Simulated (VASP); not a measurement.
**Ti3AlC: relaxation of cell and atoms with PBEsol**

The system is Ti3AlC.

```
CELL_PARAMETERS angstrom
4.16994 0.00000 0.00000
0.00000 4.16994 0.00000
0.00000 0.00000 4.16994
ATOMIC_POSITIONS crystal
Ti 0.00000 0.50000 0.50000
Ti 0.50000 0.00000 0.50000
Ti 0.50000 0.50000 0.00000
Al 0.00000 0.00000 0.00000
C 0.50000 0.50000 0.50000
```

The cell comes from a database or a generator and needn't be the stable form of this composition.

| Item | Value |
| --- | --- |
| Program | VASP 6.6.1 |
| Task | relaxation of cell and atoms |
| Functional | PBEsol |
| Potentials or basis | VASP PAW PBE potentials, release 64 (Ti_sv, Al, C) |
| Cutoff | 600 eV |
| k mesh | 5 × 5 × 5 |
| Occupations | fermi-dirac, width 0.05 eV |
| Spin | no spin polarisation |
| Target pressure | 2 GPa |
| Further INCAR settings | ALGO = Normal; EDIFF = 1e-07; IBRION = 2; EDIFFG = -0.01; NSW = 40; ISIF = 3 |
| Target pressure | 2 GPa |

The relaxed volume is 14.04 Å³/atom and the relaxed cell is a = 4.125 Å, b = 4.125 Å, c = 4.125 Å, α = 90.00°, β = 90.00°, γ = 90.00°. The space group after relaxing (to 0.05 Å) is Pm-3m (No. 221) and the energy change on relaxing (the enthalpy is what falls) is -2.0 meV/atom. The ionic steps are 3, the pressure after relaxing is 2.0 GPa and the band gap on the k mesh is none (metal or under the smearing width).

Step by step:
```csv
step,energy change (eV),largest force (eV/Å),pressure (GPa),volume (Å³)
1,0.0000,0.0000,-3.22,72.51
2,0.0719,0.0000,8.64,67.67
3,-0.0101,0.0000,1.96,70.19
```

Final structure:
```
Ti Al C
1.0
     4.12504    0.00000    0.00000
     0.00000    4.12504    0.00000
     0.00000    0.00000    4.12504
Ti Al C
3 1 1
Direct
  0.00000 0.50000 0.50000
  0.50000 0.00000 0.50000
  0.50000 0.50000 0.00000
  0.00000 0.00000 0.00000
  0.50000 0.50000 0.50000
```

Levels at points of the mesh, in eV from the Fermi level:
| k point | band 20 | band 21 | band 22 | band 23 | band 24 | band 25 |
| --- | --- | --- | --- | --- | --- | --- |
| (0.00, 0.00, 0.00) | -1.63 | -1.63 | -1.63 | 1.40 | 1.40 | 1.40 |

It took 2.6 min on 1 thread of Intel(R) Xeon(R) Platinum 8259CL CPU @ 2.50GHz (Skylake/Cascade Lake) (shared host), peak memory 0.22 GiB.

Caveat: the cell is relaxed towards a set pressure, so the enthalpy falls and the energy may rise; the PAW data sets were made with another functional, which shifts forces and pressure a little.
